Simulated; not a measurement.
The system is Ag3Au.

```
Au Ag
1.0
    -2.05950    2.05950    4.09760
     2.05950   -2.05950    4.09760
     2.05950    2.05950   -4.09760
Au Ag
1 3
Direct
  0.00000 0.00000 0.00000
  0.50000 0.50000 0.00000
  0.25000 0.75000 0.50000
  0.75000 0.25000 0.50000
```

The cell comes from a database or a generator and needn't be the stable form of this composition.

Base run:

```yaml
Program: an electronic-structure code
Functional: LDA
Potentials_or_basis: all-electron LAPW, scalar-relativistic
Cutoff: 223 eV
Density_cutoff: 893 eV
Basis_error_allowed: 0.002 eV/atom
k_mesh: 9 × 9 × 9
Occupations: fermi-dirac, width 0.05 eV
Spin: no spin polarisation
```

Its results: pressure -9.3 GPa.

Question: The run is repeated on the same cell with these changes: functional from LDA to r2SCAN. What comes out?

Answer: Pressure -0.4 GPa.

Not every run made on this cell is shown here.

Wall time of the runs with 4 atoms in the input: LDA band structure, 64 s; r2SCAN band structure, 75 s. They ran on 2 threads of Arm Neoverse V1. Each time covers all that its run computed. The hosts were shared with other jobs. The program was a development build.
